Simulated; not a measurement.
## Response of RbCl to small distortions

```
CELL_PARAMETERS angstrom
3.74200 0.00000 0.00000
0.00000 3.74200 0.00000
0.00000 0.00000 3.74200
ATOMIC_POSITIONS crystal
Rb 0.00000 0.00000 0.00000
Cl 0.50000 0.50000 0.50000
```

Atoms are numbered in the order listed.

The cell is COD entry 1011313, as deposited and not checked against the literature; nothing was relaxed.

Level of theory: DFT, LDA, all-electron PAW with datasets made for the crystal, scalar-relativistic.

Numerical set-up: a Γ-centred 7×7×7 k mesh, Fermi–Dirac smearing of 0.02 eV, cutoff 240 eV (chosen by the program for this cell), no spin polarisation.

The unchanged cell is at 1.01 GPa.

Semilocal functionals give too small gaps.

x, y and z are the Cartesian axes of the cell as listed; fractional coordinates follow a strain, and an engineering shear is twice the off-diagonal strain component.

Vzz stands for the principal value of largest size of the field-gradient tensor, whatever its axis.

Spin–orbit coupling is left out, which moves gradients at and beside heavy atoms by some per cent and at worst by a factor of two.

Problem. With this change (equal xy, yz and zx engineering shear strains of -2 %), what becomes of the energy and stress and field gradients and gap?

Solution. Energy change +2 meV/atom; stress change (xx, yy, zz, yz, xz, xy) 0.06, 0.06, 0.06, 0.38, 0.38, 0.38 GPa, compression positive; Vzz in 10²¹ V/m²: Rb1 0 → -1.28 (η = 0.00), Cl2 0 → -0.34 (η = 0.00); gap on the k mesh 5.33 → 5.32 eV.

With equal xy, yz and zx engineering shear strains of -1 %: energy change under 1 meV/atom; stress change (xx, yy, zz, yz, xz, xy) 0.02, 0.02, 0.02, 0.18, 0.18, 0.18 GPa, compression positive; Vzz in 10²¹ V/m²: Rb1 0 → -0.62 (η = 0.00), Cl2 0 → -0.16 (η = 0.00); gap on the k mesh 5.33 → 5.32 eV.

Problem. With this change (equal xy, yz and zx engineering shear strains of +1 %), what becomes of the energy and stress and field gradients and gap?

Solution. Energy change under 1 meV/atom; stress change (xx, yy, zz, yz, xz, xy) 0.01, 0.01, 0.01, -0.16, -0.16, -0.16 GPa, compression positive; Vzz in 10²¹ V/m²: Rb1 0 → 0.58 (η = 0.00), Cl2 0 → 0.14 (η = 0.00); gap on the k mesh 5.33 → 5.32 eV.

Problem. With this change (equal xy, yz and zx engineering shear strains of +2 %), what becomes of the energy and stress and field gradients and gap?

Solution. Energy change +2 meV/atom; stress change (xx, yy, zz, yz, xz, xy) 0.06, 0.06, 0.06, -0.29, -0.29, -0.29 GPa, compression positive; Vzz in 10²¹ V/m²: Rb1 0 → 1.13 (η = 0.00), Cl2 0 → 0.26 (η = 0.00); gap on the k mesh 5.33 → 5.32 eV.

Run times: 5 timed runs behind this (inputs of 2 atoms) took 3.9 to 6.2 s of wall time each (median 4.1 s), on one thread of Arm Neoverse V1 or Intel Xeon Platinum 8375C (Ice Lake). Launch command: `dft run input.yaml --threads 1 --pin off --max-ram 3072MiB --backend cpu --events-out ev --progress --plain --runs-dir out`. The hosts were shared, so the times are rough. The program was a development build.
